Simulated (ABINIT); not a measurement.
# MnRh (P4/mmm) in ABINIT: reference runs

Aim: a first look at MnRh with PBE, on the cell as given.

Everything below comes from runs of ABINIT 10.8.3 (patched build). Logs are shortened: lines on timing, memory, paths and dates and some standing lists are left out, and cuts for length are marked. The log counts tension as positive stress, the text compression.

### 1 Starting point

It takes space group P4/mmm (No. 123, tetragonal). Conventional cell: a = 2.779 Å, b = 2.779 Å, c = 3.560 Å, α = 90.00°, β = 90.00°, γ = 90.00°. Rh (site symmetry 4/mmm) is surrounded by 8 Mn at 2.65 Å and 4 Rh at 2.78 Å. Mn (site symmetry 4/mmm) is surrounded by 8 Rh at 2.65 Å and 4 Mn at 2.78 Å.

### 2 Single point, PBE, collinear spin, ferromagnetic start

The input, run.abi:

```
# Pseudopotentials
pp_dirpath "./"
pseudos "Rh.GGA_PBE-JTH.xml, Mn.GGA_PBE-JTH.xml"

# Structure
acell 5.2514159583 5.2514159583 6.7274250037
rprim
     1.0000000000     0.0000000000     0.0000000000
     0.0000000000     1.0000000000     0.0000000000
     0.0000000000     0.0000000000     1.0000000000
ntypat 2
znucl 45 25
natom 2
typat 1 2
xred
     0.5000000000     0.5000000000     0.5000000000
     0.0000000000     0.0000000000     0.0000000000

# Plane-wave basis
ecut 707.496042 eV
pawecutdg 48.0

# k points
kptopt 1
ngkpt 10 10 8
nshiftk 1
shiftk 0.0 0.0 0.0

# Exchange and correlation
ixc 11

# Bands and occupations
nband 22
occopt 3
tsmear 0.00183747

# Spin
nsppol 2
spinat
     0.0000000000     0.0000000000     0.6000000000
     0.0000000000     0.0000000000     4.0000000000

# SCF cycle
nstep 100
tolvrs 1.0e-9

# Output
iomode 3
prtwf 0
prtden 0
prteig 0
prtebands 0
```

Potentials or basis: JTH PAW PBE v2.0.

Started as:

```
$ abinit run.abi > log 2>&1
```

run.abo:

```text
.Version 10.8.3 of ABINIT
 Symmetries : space group P4/m m m (#123); Bravais tP (primitive tetrag.)
================================================================================
 Values of the parameters that define the memory need of the present run
     intxc =       0    ionmov =       0      iscf =      17    lmnmax =      18
     lnmax =       6     mgfft =      32  mpssoang =       3    mqgrid =    3001
     natom =       2  nloc_mem =       2    nspden =       2   nspinor =       1
    nsppol =       2      nsym =      16    n1xccc =       1    ntypat =       2
    occopt =       3   xclevel =       2
       mpw =        1196          nfft =       23328          nkpt =         105
 PAW method is used; the additional fine FFT grid is defined by:
   mgfftf=        45    nfftf =     58320
================================================================================
================================================================================

--------------------------------------------------------------------------------
------------- Echo of variables that govern the present computation ------------
--------------------------------------------------------------------------------
 -outvars: echo values of preprocessed input variables --------
            acell      5.2514159583E+00  5.2514159583E+00  6.7274250037E+00 Bohr
              amu      1.02905500E+02  5.49380500E+01
             ecut      2.60000000E+01 Hartree
                       outvar_i_n : Printing only first  50 k-points.
              ixc          11
                       outvar_i_n : Printing only first  50 k-points.
         kptrlatt       10    0    0      0   10    0      0    0    8
          kptrlen      5.25141596E+01
            natom           2
            nband          22
            ngfft          27      27      32
          ngfftdg          36      36      45
             nkpt         105
           nspden           2
           nsppol           2
            nstep         100
             nsym          16
           ntypat           2
                       prtocc : prtvol=0, do not print more k-points.
                       1.000000  1.000000  1.000000  1.000000  1.000000  1.000000
                       1.000000  1.000000  1.000000  1.000000  1.000000  1.000000
                       1.000000  1.000000  1.000000  1.000000  0.000000  0.000000
                       0.000000  0.000000  0.000000  0.000000
                       1.000000  1.000000  1.000000  1.000000  1.000000  1.000000
                       1.000000  1.000000  1.000000  1.000000  1.000000  1.000000
                       1.000000  1.000000  1.000000  1.000000  0.000000  0.000000
                       0.000000  0.000000  0.000000  0.000000
                       1.000000  1.000000  1.000000  1.000000  1.000000  1.000000
                       1.000000  1.000000  1.000000  1.000000  1.000000  1.000000
                       1.000000  1.000000  1.000000  1.000000  0.000000  0.000000
                       0.000000  0.000000  0.000000  0.000000
                       1.000000  1.000000  1.000000  1.000000  1.000000  1.000000
                       1.000000  1.000000  1.000000  1.000000  1.000000  1.000000
[... 382 lines left out ...]
 Magnetization (Bohr magneton)=  3.32982623E+00
 Total spin up =  1.76649131E+01   Total spin down =  1.43350869E+01
 Eigenvalues (hartree) for nkpt= 105  k points, SPIN UP:
 kpt#   1, nband= 22, wtk=  0.00125, kpt=  0.0000  0.0000  0.0000 (reduced coord)
  -2.52705   -2.43870   -1.37750   -1.37573   -1.37573   -1.25867   -1.25325   -1.25325
   0.15198    0.24402    0.25673    0.34615    0.34615    0.36626    0.38837    0.41296
   0.45403    0.46419    0.46419    0.59452    0.87215    0.87215
      occupation numbers for kpt#   1
   1.00000    1.00000    1.00000    1.00000    1.00000    1.00000    1.00000    1.00000
   1.00000    1.00000    1.00000    1.00000    1.00000    1.00000    1.00000    1.00000
   0.01126    0.00005    0.00005    0.00000    0.00000    0.00000
 prteigrs : prtvol=0 or 1, do not print more k-points.

 Eigenvalues (hartree) for nkpt= 105  k points, SPIN DOWN:
 kpt#   1, nband= 22, wtk=  0.00125, kpt=  0.0000  0.0000  0.0000 (reduced coord)
  -2.43585   -2.39752   -1.26279   -1.25426   -1.25426   -1.24458   -1.24458   -1.24436
   0.16497    0.27248    0.27827    0.37928    0.37928    0.42769    0.45838    0.50679
   0.53243    0.53498    0.53498    0.60817    0.88865    0.88865
      occupation numbers for kpt#   1
   1.00000    1.00000    1.00000    1.00000    1.00000    1.00000    1.00000    1.00000
   1.00000    1.00000    1.00000    1.00000    1.00000    0.99995    0.00107    0.00000
   0.00000    0.00000    0.00000    0.00000    0.00000    0.00000
 prteigrs : prtvol=0 or 1, do not print more k-points.

--- !EnergyTerms
iteration_state     : {dtset: 1, }
comment             : Components of total free energy in Hartree
kinetic             :  2.76878547985376E+01
hartree             :  4.05883258715309E+01
xc                  : -8.84474443966165E+00
Ewald energy        : -1.63662292918922E+02
psp_core            :  8.94499671602977E+00
local_psp           : -1.33290876074541E+02
PAW spherical_terms :  1.23322112831824E+01
internal            : -2.16244524763844E+02
'-kT*entropy'       : -7.53036013423129E-04
total_energy        : -2.16245277799857E+02
total_energy_eV     : -5.88433377808137E+03
...

--- !EnergyTermsDC
iteration_state     : {dtset: 1, }
comment             : '"Double-counting" decomposition of free energy'
band_energy         : -1.96917311942861E+01
Ewald energy        : -1.63662292918922E+02
psp_core            :  8.94499671602977E+00
xc_dc               : -3.79021736319678E+01
PAW spherical_terms : -3.93332270713424E+00
internal            : -2.16244523736280E+02
'-kT*entropy'       : -7.53036013423129E-04
total_energy_dc     : -2.16245276772293E+02
total_energy_dc_eV  : -5.88433375011994E+03
...

--- !EnergyTermsWithPAWCore
iteration_state     : {dtset: 1, }
comment             : 'Components of total free energy, including PAW core contributions'
Total energy        : -5.94302764662951E+03
Total energy DC     : -5.94302764560195E+03
Total energy (eV)   : -1.61718020762979E+05
Total energy DC (eV): -1.61718020735018E+05
...

 Cartesian components of stress tensor (hartree/bohr^3)
  sigma(1 1)= -8.12542584E-05  sigma(3 2)=  0.00000000E+00
  sigma(2 2)= -8.12542584E-05  sigma(3 1)=  0.00000000E+00
  sigma(3 3)=  1.38576886E-04  sigma(2 1)=  0.00000000E+00

-Cartesian components of stress tensor (GPa)         [Pressure=  2.3470E-01 GPa]
- sigma(1 1)= -2.39058282E+00  sigma(3 2)=  0.00000000E+00
- sigma(2 2)= -2.39058282E+00  sigma(3 1)=  0.00000000E+00
- sigma(3 3)=  4.07707276E+00  sigma(2 1)=  0.00000000E+00

== END DATASET(S) ==============================================================
================================================================================

 -outvars: echo values of variables after computation  --------
            acell      5.2514159583E+00  5.2514159583E+00  6.7274250037E+00 Bohr
           etotal     -2.1624527677E+02
            fcart     -0.0000000000E+00 -0.0000000000E+00 -0.0000000000E+00
                      -0.0000000000E+00 -0.0000000000E+00 -0.0000000000E+00
           strten     -8.1254258388E-05 -8.1254258388E-05  1.3857688639E-04
                       0.0000000000E+00  0.0000000000E+00  0.0000000000E+00
           xangst      1.3894648241E+00  1.3894648241E+00  1.7799999988E+00
                       0.0000000000E+00  0.0000000000E+00  0.0000000000E+00
             xred      5.0000000000E-01  5.0000000000E-01  5.0000000000E-01
                       0.0000000000E+00  0.0000000000E+00  0.0000000000E+00
 Calculation completed.
```

Wall time 5.6 min (1 thread of Arm Neoverse V2, shared host); peak memory 0.24 GiB.

Results:

| Item | Value |
| --- | --- |
| Free energy | -5884.3338 eV |
| Pressure | 0.2 GPa |
| Band gap on the k mesh | none (metal or under the smearing width) |
| Net moment | 3.33 μB per cell |
| Site moments | Rh +0.07; Mn +3.14 μB |
| Valence electrons inside the program's atomic spheres | Rh 14.91; Mn 13.14 |

Stress tensor (GPa, compression positive):
```
 2.39  0.00  0.00
 0.00  2.39  0.00
 0.00  0.00 -4.08
```

Caveat: small starting moments can end in a higher magnetic state in this program.
